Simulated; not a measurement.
The system is YbSe.

```
CELL_PARAMETERS angstrom
0.00000 2.93350 2.93350
2.93350 0.00000 2.93350
2.93350 2.93350 0.00000
ATOMIC_POSITIONS crystal
Yb 0.00000 0.00000 0.00000
Se 0.50000 0.50000 0.50000
```

Base run:

```yaml
Program: an electronic-structure code
Functional: PBEsol
Potentials_or_basis: built-in PAW
Cutoff: 420 eV
Density_cutoff: 1680 eV
k_mesh: 8 × 8 × 8
Occupations: fermi-dirac, width 0.05 eV
Spin: collinear spin, ferromagnetic start
Starting_moments: "[1.0, 0.0] μB"
Hubbard_terms: Yb f U = 2 eV
```

Its results: band gap on the k mesh none (metal or under the smearing width); pressure -2.2 GPa; net moment 0.00 μB per cell.

Question: After a change of settings the same cell gave: band gap on the k mesh 0.84 eV, indirect (least direct gap 1.35 eV); pressure -0.6 GPa; net moment 0.00 μB per cell. Which change was it?
A. hubbard terms from Yb f U = 2 eV to Yb f U = 4 eV
B. hubbard terms from Yb f U = 2 eV to Yb f U = 6 eV
C. hubbard terms from Yb f U = 2 eV to none; hubbard projectors from ortho-atomic (the default) to none
D. functional from PBEsol to r2SCAN; cutoff from 420 eV to 500 eV; density cutoff from 1680 eV to 2000 eV; hubbard terms from Yb f U = 2 eV to none; hubbard projectors from ortho-atomic (the default) to none

Answer: B.

Caveats: the magnetic or orbital state may not be the lowest; spin-orbit coupling is left out, which moves the levels of the heavy elements; the PAW data sets come from PBE, with cores solved anew for the run's functional, which leaves a small shift of forces and pressure.

Not every run made on this cell is shown here.

Time and hardware: 10 timed runs behind this (inputs of 2 atoms) needed 6 to 46 s of wall time each (median 28 s), on 2 threads of Arm Neoverse V2 or Intel Xeon Platinum 8375C (Ice Lake). Among them: r2SCAN band structure, 20 s. Launch command: `dft run input.yaml --threads 2 --pin off --max-ram 5632MiB --backend cpu --events-out ev --progress --plain --runs-dir out`. The hosts were shared, so the times are rough. The program was a development build.
